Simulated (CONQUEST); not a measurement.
The system is Mo2C.

```
Mo C
1.0
     3.05605    0.00000    0.00000
     0.00000    4.63896    0.00000
     0.00000    0.00000    5.29323
Mo C
4 2
Direct
  0.00000 0.75023 0.33333
  0.50000 0.75023 0.83333
  0.00000 0.24977 0.66667
  0.50000 0.24977 0.16667
  0.00000 0.50000 0.00000
  0.50000 0.50000 0.50000
```

The cell comes from a database or a generator and needn't be the stable form of this composition.

```yaml
Program: CONQUEST 1.3
Task: single point
Functional: PBE
Potentials_or_basis: PseudoDojo NC PBE, DZP, grid cutoff 120 Ha
k_mesh: 9 × 6 × 5
Occupations: fermi-dirac, width 0.05 eV
Spin: no spin polarisation
```

On this cell: pressure 6.0 GPa; largest force 0.483 eV/Å; band gap on the k mesh none (metal or under the smearing width).

The same run follows on a disturbed copy (atoms moved at random, drawn with an rms of 0.05 Å):

```
CELL_PARAMETERS angstrom
3.05605 0.00000 0.00000
0.00000 4.63896 0.00000
0.00000 0.00000 5.29323
ATOMIC_POSITIONS crystal
Mo 0.49371 0.75906 0.83199
Mo 0.99371 0.75906 0.33199
Mo 0.00747 0.24606 0.66683
Mo 0.50747 0.24606 0.16683
C 0.00813 0.50049 0.00508
C 0.50813 0.50049 0.50508
```

Question: What changes?

Answer: The energy (extrapolated to zero smearing) moves by +6.7 meV/atom; pressure 3.8 GPa; largest force 0.751 eV/Å; band gap on the k mesh none (metal or under the smearing width).

Forces on the atoms (eV/Å):
```
Mo   0.415 -0.563  0.273
Mo   0.415 -0.563  0.273
Mo  -0.089  0.412  0.179
Mo  -0.089  0.412  0.179
C   -0.335  0.126 -0.451
C   -0.335  0.126 -0.451
```

Stress tensor (GPa, compression positive):
```
 3.23  1.34 -0.38
 1.34  5.02  0.31
-0.38  0.31  3.08
```

The forces don't sum to zero, so they hold noise of the program's grid.

Caveats: the box holds several primitive cells, so bands are folded and the points are those of the box's own zone; the basis of atomic orbitals isn't converged, which shifts pressures, moduli and gaps.

Time and hardware: of two timed runs behind this (PBE single point), the shorter took 1.9 min of wall time and the longer 2.1 min, on one thread of AMD EPYC 9R45 (Zen 5). Launch command: `Conquest`. The hosts were shared, so the times are rough.
